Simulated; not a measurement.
# HgS (Fm-3m): relaxation of cell and atoms with RPBE

Aim: the relaxation of cell and atoms of HgS with RPBE.

All numbers are computed with an electronic-structure code; they aren't measurements. Logs are shortened: lines on timing, memory, paths and dates and some standing lists are left out, and cuts for length are marked.

**1. The crystal as given**

It takes space group Fm-3m (No. 225, cubic). The conventional cell has a = 5.582 Å, b = 5.582 Å, c = 5.582 Å, α = 90.00°, β = 90.00°, γ = 90.00°. Hg (site symmetry m-3m) is surrounded by 6 S at 2.79 Å. S (site symmetry m-3m) has 6 Hg at 2.79 Å as nearest neighbours.

Measurements of this composition are mostly on another form, of space group No. 152.

**2. Relaxation of cell and atoms, RPBE**

input.yaml reads:

```yaml
crystal:
  lattice:
    - [0.0, 2.790765, 2.790765]
    - [2.790765, 0.0, 2.790765]
    - [2.790765, 2.790765, 0.0]
  atoms:
    - { symbol: Hg, position: [0.0, 0.0, 0.0] }
    - { symbol: S, position: [0.5, 0.5, 0.5] }
hamiltonian:
  xc: rpbe
  pseudopotentials: { kind: paw }
kpoints:
  mp_grid: { grid: [8, 8, 8] }
scf:
  occupations: { method: fermi_dirac, width: 0.05 }
output:
  forces: true
  stress: true
relax:
  f_tol: 0.01
  max_steps: 40
  cell: { stress_tol: 0.05 }
```

Potentials or basis: built-in PAW.

The run is started by

```sh
$ dft run input.yaml --threads 2 --pin off --max-ram 5632MiB --backend cpu --events-out ev --progress --plain --runs-dir out
```

Log:

```text
Warning: RAYON_NUM_THREADS=2 ignored (pool sized by the plan → 2); use --threads N
Engine: dft, x86_64-unknown-linux-gnu
Pseudopotentials: kind: paw
Pseudopotential: Hg, paw, valence charge 20, recommended cutoff 420 eV (normal), Hg.paw
Pseudopotential: S, paw, valence charge 6, recommended cutoff 420 eV (normal), S.paw
Functional definition: RPBE
  parameter kappa = 0.804
  parameter beta = 0.06672455060314922
  exchange = rpbe_x(kappa = kappa, mu = beta*pi^2/3)
  correlation = pbe_c(beta = beta)
Crystal: 2 atoms, lattice volume = 43.471 Å³
Basis set: ecut = 420 eV, 869 PW (Γ), exchange–correlation on 54×54×54 points (8 copies of the dense FFT grid, shifted against one another)
Bands: 17, of which v1, the nominal top of the filled ones, is band 13 counted from 1 (12 counted from 0)
Symmetry: 48 space group operations
Space group: Fm-3m (ITA 225), of the structure as read, at distance tolerance 3.5e-5 Å
k-points: 29 of 512
Non-local potential: Hg, projectors of the file, l = 0: 3, l = 1: 2, l = 2: 2, l = 3: 1
Non-local potential: S, projectors of the file, l = 0: 2, l = 1: 2, l = 2: 2
PAW form: soft (Blöchl's): semilocal exchange-correlation on the pseudo side does not see the compensation charge
PAW frozen core: Hg, regenerated for the run's functional, and the local potential with it (the file was generated under x = pbe(κ = 0.804, μ = 0.2195149727645171), c = pbe(β = 0.06672455060314922))
PAW frozen core: S, regenerated for the run's functional, and the local potential with it (the file was generated under x = pbe(κ = 0.804, μ = 0.2195149727645171), c = pbe(β = 0.06672455060314922))
PAW one-centre angular grid: Hg, 590 points (default); XC on 64 Gauss nodes
PAW one-centre angular grid: S, 110 points (default); XC on 64 Gauss nodes
Initial density: superposition of atomic densities (neutral atoms: chi_scale 0, normalization atom), corrected by the library's trained network
Initial wavefunctions: pseudopotential atomic-orbital guess
Functional: x = rpbe, c = pbe(β = 0.06672455060314922)
SCF iter   1: F=—  HF=-14733.443520 eV  |F-HF|=—  |Δ(HF+E_count)|=         —  Δρ=2.43e-3  dr2=2.41e-3  ethr=1.77e-3  ⟨swp⟩=5.0  Hψ=2357  notcnv=0
preconditioner: auto → Kerker (q_TF=auto, 2.504 Å⁻¹)  [metal: Δε(μ)=0.071 eV  Ē_g=11.343 eV  σ=0.050 eV  W_gap=0.34  n_scr=14 (ndim 8)  ℏωp=23.9 eV  f_vac=0.009  D(μ)=1.19/eV (n_scr^D=8)]
SCF iter   2: F=—  HF=-14733.444032 eV  |F-HF|=—  |Δ(HF+E_count)|=   5.13e-4  Δρ=1.12e-3  dr2=5.01e-4  ethr=9.26e-6  ⟨swp⟩=2.1  Hψ=908  notcnv=0
SCF iter   3: F=—  HF=-14733.444026 eV  |F-HF|=—  |Δ(HF+E_count)|=   6.78e-6  Δρ=3.67e-4  dr2=6.34e-5  ethr=1.93e-6  ⟨swp⟩=2.2  Hψ=687  notcnv=0
SCF iter   4: F=—  HF=-14733.444072 eV  |F-HF|=—  |Δ(HF+E_count)|=   4.67e-5  Δρ=1.02e-4  dr2=4.61e-6  ethr=2.44e-7  ⟨swp⟩=2.7  Hψ=750  notcnv=0
SCF iter   5: F=—  HF=-14733.444081 eV  |F-HF|=—  |Δ(HF+E_count)|=   8.61e-6  Δρ=4.27e-5  dr2=8.25e-7  ethr=1.77e-8  ⟨swp⟩=2.0  Hψ=747  notcnv=0
SCF iter   6: F=-14733.444084 eV  HF=-14733.444084 eV  |F-HF|=9.65e-8  |Δ(HF+E_count)|=   2.85e-6  Δρ=7.18e-6  dr2=1.59e-8  ethr=3.85e-10  ⟨swp⟩=3.0  Hψ=1976  notcnv=0
SCF 1 converged in 6 iterations: F = -14733.444084 eV  dr2 = 1.59e-8
relax step   1: F+E_penalty+E_count = -14733.44408395 eV  Δ(F+E_penalty+E_count) = +0.000e0 eV  max|allowed force component| = 2.958e-30 eV/Å  Δτ_max = 0.0000 Å  P = +1.899 GPa  Ω = 43.471 Å³  (6 SCF iters, dr2 threshold 1.00e-7 eV, accepted)
Crystal: 2 atoms, lattice volume = 45.529 Å³
Basis set: ecut = 420 eV, 893 PW (Γ), exchange–correlation on 54×54×54 points (8 copies of the dense FFT grid, shifted against one another)
Initial density: handed on by an earlier stage of this run
Initial wavefunctions: those handed on with the density
iter 1 solved again at ethr=5.48e-6 eV; its pass at ethr=3.10e-3 eV (dr2=1.42e-3 eV) is discarded
SCF iter   1: F=—  HF=-14733.449941 eV  |F-HF|=—  |Δ(HF+E_count)|=         —  Δρ=1.55e-3  dr2=1.54e-3  ethr=5.48e-6  ⟨swp⟩=1.3  Hψ=2991  notcnv=0
preconditioner: auto → LDOS  [metal: Δε(μ)=0.057 eV  Ē_g=11.116 eV  σ=0.050 eV  W_gap=0.28  n_scr=14 (ndim 8)  ℏωp=23.3 eV  f_vac=0.019  D(μ)=1.26/eV (n_scr^D=14)  β→1.0]
SCF iter   2: F=—  HF=-14733.449666 eV  |F-HF|=—  |Δ(HF+E_count)|=   2.75e-4  Δρ=4.61e-4  dr2=7.97e-5  ethr=5.48e-6  ⟨swp⟩=2.0  Hψ=734  notcnv=0
SCF iter   3: F=—  HF=-14733.449709 eV  |F-HF|=—  |Δ(HF+E_count)|=   4.26e-5  Δρ=9.51e-5  dr2=6.75e-6  ethr=3.07e-7  ⟨swp⟩=2.0  Hψ=719  notcnv=0
SCF iter   4: F=—  HF=-14733.449707 eV  |F-HF|=—  |Δ(HF+E_count)|=   1.64e-6  Δρ=4.27e-5  dr2=6.54e-7  ethr=2.60e-8  ⟨swp⟩=2.0  Hψ=758  notcnv=0
SCF iter   5: F=-14733.449707 eV  HF=-14733.449707 eV  |F-HF|=3.71e-9  |Δ(HF+E_count)|=   1.94e-7  Δρ=4.09e-6  dr2=4.30e-9  ethr=7.69e-10  ⟨swp⟩=4.0  Hψ=1633  notcnv=0
SCF 2 converged in 5 iterations: F = -14733.449707 eV  dr2 = 4.30e-9
relax step   2: F+E_penalty+E_count = -14733.44970698 eV  Δ(F+E_penalty+E_count) = -5.623e-3 eV  max|allowed force component| = 1.512e-30 eV/Å  Δτ_max = 0.0000 Å  P = -0.823 GPa  Ω = 45.529 Å³  energy of the carried Pulay correction = -4.454e-4 eV  (5 SCF iters, dr2 threshold 2.00e-7 eV, accepted)
Crystal: 2 atoms, lattice volume = 44.887 Å³
iter 1 solved again at ethr=4.39e-7 eV; its pass at ethr=3.10e-3 eV (dr2=1.14e-4 eV) is discarded
SCF iter   1: F=—  HF=-14733.451613 eV  |F-HF|=—  |Δ(HF+E_count)|=         —  Δρ=4.62e-4  dr2=1.29e-4  ethr=4.39e-7  ⟨swp⟩=2.1  Hψ=2962  notcnv=0
preconditioner: auto → LDOS  [metal: Δε(μ)=0.063 eV  Ē_g=11.163 eV  σ=0.050 eV  W_gap=0.30  n_scr=14 (ndim 8)  ℏωp=23.5 eV  f_vac=0.014  D(μ)=1.23/eV (n_scr^D=14)  β→1.0]
SCF iter   2: F=—  HF=-14733.451631 eV  |F-HF|=—  |Δ(HF+E_count)|=   1.73e-5  Δρ=1.33e-4  dr2=6.63e-6  ethr=4.39e-7  ⟨swp⟩=2.1  Hψ=740  notcnv=0
SCF iter   3: F=—  HF=-14733.451630 eV  |F-HF|=—  |Δ(HF+E_count)|=   2.32e-7  Δρ=2.72e-5  dr2=5.52e-7  ethr=2.55e-8  ⟨swp⟩=2.0  Hψ=717  notcnv=0
SCF iter   4: F=-14733.451630 eV  HF=-14733.451630 eV  |F-HF|=3.20e-8  |Δ(HF+E_count)|=   1.36e-7  Δρ=1.11e-5  dr2=4.46e-8  ethr=7.69e-10  ⟨swp⟩=4.1  Hψ=1639  notcnv=0
SCF 3 converged in 4 iterations: F = -14733.451630 eV  dr2 = 4.46e-8
relax step   3: F+E_penalty+E_count = -14733.45163012 eV  Δ(F+E_penalty+E_count) = -1.923e-3 eV  max|allowed force component| = 1.282e-30 eV/Å  Δτ_max = 0.0000 Å  P = -0.057 GPa  Ω = 44.887 Å³  energy of the carried Pulay correction = -3.086e-4 eV  (4 SCF iters, dr2 threshold 2.00e-7 eV, accepted)
Crystal: 2 atoms, lattice volume = 44.843 Å³
iter 1 solved again at ethr=1.64e-9 eV; its pass at ethr=3.10e-3 eV (dr2=4.26e-7 eV) is discarded
SCF iter   1: F=—  HF=-14733.451608 eV  |F-HF|=—  |Δ(HF+E_count)|=         —  Δρ=3.77e-5  dr2=7.11e-7  ethr=1.64e-9  ⟨swp⟩=2.5  Hψ=2837  notcnv=0
preconditioner: auto → LDOS  [metal: Δε(μ)=0.063 eV  Ē_g=11.172 eV  σ=0.050 eV  W_gap=0.30  n_scr=14 (ndim 8)  ℏωp=23.5 eV  f_vac=0.014  D(μ)=1.23/eV (n_scr^D=14)  β→1.0]
SCF iter   2: F=—  HF=-14733.451648 eV  |F-HF|=—  |Δ(HF+E_count)|=   3.93e-5  Δρ=1.09e-5  dr2=4.10e-8  ethr=1.64e-9  ⟨swp⟩=2.1  Hψ=747  notcnv=0
SCF iter   3: F=—  HF=-14733.451648 eV  |F-HF|=—  |Δ(HF+E_count)|=   5.30e-9  Δρ=5.37e-6  dr2=9.76e-9  ethr=3.08e-11  ⟨swp⟩=4.2  Hψ=1645  notcnv=0
SCF iter   4: F=-14733.451648 eV  HF=-14733.451648 eV  |F-HF|=2.60e-10  |Δ(HF+E_count)|=   2.96e-9  Δρ=9.06e-7  dr2=3.59e-10  ethr=3.08e-11  ⟨swp⟩=4.0  Hψ=1590  notcnv=0
SCF 4 converged in 4 iterations: F = -14733.451648 eV  dr2 = 3.59e-10
relax step   4: F+E_penalty+E_count = -14733.45164754 eV  Δ(F+E_penalty+E_count) = -1.742e-5 eV  max|allowed force component| = 1.709e-30 eV/Å  Δτ_max = 0.0000 Å  P = -0.001 GPa  Ω = 44.843 Å³  energy of the carried Pulay correction = -2.991e-4 eV  (4 SCF iters, dr2 threshold 8.02e-9 eV, accepted)
Initial wavefunctions: pseudopotential atomic-orbital guess (no wavefunctions were taken with the density)
iter 1 solved again at ethr=6.30e-8 eV; its pass at ethr=3.10e-3 eV (dr2=1.64e-5 eV) is discarded
SCF iter   1: F=—  HF=-14733.451326 eV  |F-HF|=—  |Δ(HF+E_count)|=         —  Δρ=2.38e-4  dr2=8.33e-7  ethr=6.30e-8  ⟨swp⟩=3.0  Hψ=3685  notcnv=0
SCF iter   2: F=—  HF=-14733.451929 eV  |F-HF|=—  |Δ(HF+E_count)|=   6.03e-4  Δρ=1.30e-5  dr2=4.16e-8  ethr=3.20e-9  ⟨swp⟩=2.0  Hψ=839  notcnv=0
SCF iter   3: F=—  HF=-14733.451929 eV  |F-HF|=—  |Δ(HF+E_count)|=   1.51e-8  Δρ=3.40e-6  dr2=4.56e-9  ethr=1.60e-10  ⟨swp⟩=2.0  Hψ=851  notcnv=0
SCF iter   4: F=—  HF=-14733.451929 eV  |F-HF|=—  |Δ(HF+E_count)|=   1.16e-8  Δρ=1.10e-6  dr2=3.57e-10  ethr=1.75e-11  ⟨swp⟩=2.0  Hψ=842  notcnv=0
SCF iter   5: F=—  HF=-14733.451929 eV  |F-HF|=—  |Δ(HF+E_count)|=  1.82e-11  Δρ=3.78e-7  dr2=4.54e-11  ethr=1.37e-12  ⟨swp⟩=2.0  Hψ=737  notcnv=0
SCF iter   6: F=-14733.451929 eV  HF=-14733.451929 eV  |F-HF|=3.64e-12  |Δ(HF+E_count)|=  1.78e-10  Δρ=7.60e-8  dr2=1.80e-12  ethr=1.00e-12  ⟨swp⟩=5.0  Hψ=2001  notcnv=0
SCF 5 converged in 6 iterations: F = -14733.451929 eV  dr2 = 1.80e-12
relax step   5: F+E_penalty+E_count = -14733.45192943 eV  Δ(F+E_penalty+E_count) = -2.819e-4 eV  max|allowed force component| = 1.676e-30 eV/Å  Δτ_max = 0.0000 Å  P = -0.007 GPa  Ω = 44.843 Å³  stress off target by 6.54e-3 GPa  SCF on the basis re-selected at this cell (its energy is not comparable with the rows above)  (6 SCF iters)
basis re-selected at this cell: Δ(F+E_penalty+E_count) = -2.819e-4 eV, ΔP = -0.005 GPa vs the last step (what re-selecting the basis moved, of the pressure what is left beyond the Pulay correction that the steps carried, after the strain that the cell walked since its last selection, with what the two solves' SCF thresholds leave and, on support functions, any second-order correction that the steps lacked; it is no measure of the basis error at this ecutwfc). This SCF's stress stands 6.54e-3 GPa from its target on what of the cell is left free (relax.cell.stress_tol is 5.00e-2 GPa) and its largest allowed force component is 1.68e-30 eV/Å (relax.f_tol is 1.00e-2 eV/Å): within both
SCF converged after 6 iterations
Free energy (F): -14733.451929 eV
Harris-Foulkes:  -14733.451929 eV  (|F-HF|=3.64e-12)
Internal energy: -14733.442696 eV  (E = F + TS)
E sigma→0 (E₀):  -14733.447313 eV
Entropy (-TS):   -0.009234 eV (-4.617 meV/atom)
Fermi energy:    9.792879 eV
--- Per-component energies (eV) ---
  E_band       = -446.528959
  E_kinetic    = 707.035838
  E_local      = -3091.631324  (includes V_loc(G=0)·N_el)
  E_nonlocal   = 101.455367
  E_hartree    = 1314.327573
  E_xc         = -316.315232
  E_vxc        = -347.290817  (∫ρ·V_xc dr)
  E_paw        = -10562.311857  (= ΣΔE_a)
  E_vpaw       = -444.754028  (= ΣTr[D̂ρ^β])
  E_aug_tail   = 0.000942  (compensation charges beyond the density's cutoff)
  E_ewald      = -2885.910041
  E_core_change = -0.093962  (= ΣΔE_core)
  E_smearing   = -0.009234  (= −TS)
  E_closure    = -0.000000  (closes the sum)
  Σ components = -14733.451929   (vs F -14733.451929, Δ=0.00e0)
--- Forces (eV/Å), atoms counted from 1 ---
  atom   1  Hg    -0.00000000     0.00000000     0.00000000
  atom   2  S      0.00000000    -0.00000000    -0.00000000
  max |Σ_I F_I| component: 2.17e-30 eV/Å
--- Stress (GPa, compression-positive) ---
       -0.006543      -0.000000      -0.000000
       -0.000000      -0.006543      -0.000000
        0.000000      -0.000000      -0.006543
  P = ⅓ Tr σ = -0.0065 GPa (-0.065 kbar)
--- Relaxed structure (4 steps of the walk, 4 accepted, 1 SCFs on fresh bases) ---
  F+E_penalty+E_count = -14733.45192943 eV   max|allowed force component| = 1.676e-30 eV/Å   (the final SCF, on the basis selected at the relaxed cell)
  cell:  # Å, volume = 44.8426 Å³
    - [8.678055485797696e-34, 2.819813596922351, 2.819813596922351]
    - [2.819813596922351, -5.780062642088329e-34, 2.819813596922351]
    - [2.819813596922351, 2.819813596922351, -1.5923037602798701e-34]
  atoms:
    - { symbol: Hg, position: [1.0064078614882262e-35, -1.0423509993984766e-35, -1.4017823785012345e-35] }
    - { symbol: S, position: [0.5, 0.5, 0.5] }
```

Wall time 3.5 s (2 threads of AMD EPYC 7R43 (Zen 3), shared host); peak memory 0.37 GiB.

What came out:

* Free energy: -14733.4519 eV
* Relaxed volume: 22.42 Å³/atom
* Relaxed cell: a = 3.988 Å, b = 3.988 Å, c = 3.988 Å, α = 60.00°, β = 60.00°, γ = 60.00°
* Space group after relaxing (to 0.05 Å): Fm-3m (No. 225)
* Energy gained by relaxing: 3.9 meV/atom
* Ionic steps: 5
* Pressure after relaxing: 0.0 GPa

The path:
```csv
step,energy change (eV),largest force (eV/Å),volume (Å³)
1,0.0000,0.0000,43.47
2,-0.0056,0.0000,45.53
3,-0.0075,0.0000,44.89
4,-0.0076,0.0000,44.84
5,-0.0078,0.0000,44.84
```

Final structure:
```cif
data_structure
_symmetry_space_group_name_H-M 'P 1'
_symmetry_Int_Tables_number 1
_cell_length_a 3.9878
_cell_length_b 3.9878
_cell_length_c 3.9878
_cell_angle_alpha 60.000
_cell_angle_beta 60.000
_cell_angle_gamma 60.000
_cell_volume 44.84
loop_
_atom_site_label
_atom_site_type_symbol
_atom_site_fract_x
_atom_site_fract_y
_atom_site_fract_z
_atom_site_occupancy
Hg1 Hg 0.00000 0.00000 0.00000 1
S1 S 0.50000 0.50000 0.50000 1
```

Caveat: the plane-wave basis is chosen anew once the cell has moved, so the energies of steps on either side of that aren't comparable; the PAW data sets come from PBE, with cores solved anew for the run's functional, which leaves a small shift of forces and pressure. Spin-orbit coupling is left out, which matters for the levels of Hg.
